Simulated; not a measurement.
Runs of the program on Sn2Ir. Symmetry: Fm-3m, No. 225, cubic system. Conventional cell: a = 6.338 Å, b = 6.338 Å, c = 6.338 Å, α = 90.00°, β = 90.00°, γ = 90.00°. Around Ir (site symmetry m-3m) lie 8 Sn at 2.74 Å. Sn (site symmetry -43m) has 4 Ir at 2.74 Å as nearest neighbours.

| level | spin | k mesh | cutoff (eV) | mesh quality | gap on the mesh (eV) | pressure (GPa) |
| --- | --- | --- | --- | --- | --- | --- |
| LDA | off | 4 × 4 × 4 | 420 | coarse | none | (b) |
| PBEsol | off | 7 × 7 × 7 | 420 | not flagged | none | (a) |
| PBEsol | off | 4 × 4 × 4 | 420 | coarse | none | -0.7 |
| r2SCAN | off | 4 × 4 × 4 | 500 | coarse | none | 0.5 |
| PBEsol | SOC, no magnetisation | 7 × 7 × 7 | 420 | not flagged | none | 0.1 |

Alike in all rows: task band structure; potentials or basis built-in PAW; cell as given; smearing fermi-dirac 0.05 eV.

Estimate the missing entries.

(a) 0.2; (b) -3.0.

Caveats: some runs use coarse meshes; the PAW data sets come from PBE, with cores solved anew for the run's functional, which leaves a small shift of forces and pressure; spin-orbit coupling is left out, which moves the levels of the heavy elements (some runs).

A k mesh can miss the band edges, and rows without SOC leave out spin-orbit coupling on Ir, Sn.

A gap of «none» marks a metal or a gap under the smearing width.

Wall-clock times with 3 atoms in the input: PBEsol band structure (2 runs), 2.9 to 4.8 s each; LDA band structure, 4.3 s; r2SCAN band structure, 6.3 s; PBEsol band structure with spin-orbit coupling, 32 s. They ran on 2 threads of AMD EPYC 7R43 (Zen 3). Each time covers all that its run computed. The hosts were shared with other jobs. The program was a development build.
